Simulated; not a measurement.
WN2 (P-6m2) at 2 levels of theory

One geometry, relaxed with PBE; plane waves with PAW potentials, scalar-relativistic unless the row names spin-orbit coupling. Gaps are the least over mesh and band path; pressure is positive in compression.

```cif
data_structure
_symmetry_space_group_name_H-M 'P-6m2'
_symmetry_Int_Tables_number 187
_cell_length_a 2.9253
_cell_length_b 2.9253
_cell_length_c 3.9126
_cell_angle_alpha 90.000
_cell_angle_beta 90.000
_cell_angle_gamma 120.000
_cell_volume 29.00
loop_
_atom_site_label
_atom_site_type_symbol
_atom_site_symmetry_multiplicity
_atom_site_Wyckoff_symbol
_atom_site_fract_x
_atom_site_fract_y
_atom_site_fract_z
_atom_site_occupancy
W1 W 1 f 0.66667 0.33333 0.50000 1
N1 N 2 g 0.00000 0.00000 0.81825 1
```

```
level  cutoff (eV)   k mesh  gap (eV)  pressure (GPa)
  PBE          420  12×12×8      1.08             0.0
```

Problem. What comes out on the same cell with PBE with spin-orbit coupling?

Solution.
```tsv
level	cutoff (eV)	k mesh	gap (eV)	pressure (GPa)
PBE with spin-orbit coupling	420	12×12×8	0.82	-0.2
```

Spin-orbit coupling matters for the bands of heavy elements and enters only rows that name it.

It was relaxed from a Materials Project cell.

Wall time of the runs with 3 atoms in the input, where recorded: PBE single point with spin-orbit coupling, 57 s; PBE cell relaxation, 79 s; PBE single point, 95 s. They ran on one thread of Intel Xeon at 2.5 GHz (Skylake/Cascade Lake). Each time covers all that its run computed. The hosts were shared with other jobs. The program was a development build.
